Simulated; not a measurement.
The calculation used an electronic-structure code, DFT PBEsol, scalar-relativistic, plane waves, PAW. Settings: cutoff 420 eV, Γ-centred meshes no coarser than 0.19 Å⁻¹ for metals and 0.3 Å⁻¹ for insulators (2π included), Gaussian smearing.

All energies are static (0 K, no zero-point motion). Larger cells and other orderings weren't all tried, so the list isn't exhaustive. For metals, differences of a few meV/atom aren't resolved. No run is spin-polarised.

14 distinct structures were compared, and only named types are asked about.

(1) Which is lower for Al, the fcc or the beta-tin structure, and by how much?

(2) Which is lower for Al, the fcc or the bcc structure, and by how much?

(3) Which is lower for Al, the omega or the samarium (9R) structure, and by how much?

## Answers

(1) The fcc structure, by 301 meV/atom. It takes 16.2 Å³/atom against 18.8.

(2) The fcc structure, by 96 meV/atom. It takes 16.2 Å³/atom against 16.6.

(3) The samarium (9R) structure, by 99 meV/atom. It takes 16.3 Å³/atom against 16.8.

Timing: 31 of the runs behind this (PBEsol cell relaxation) took 1.1 s to 2.9 min of wall time each (median 11 s), on 1 to 4 threads of various Arm Neoverse and Intel Xeon processors (where recorded). Some hosts were shared, and the program was a development build.
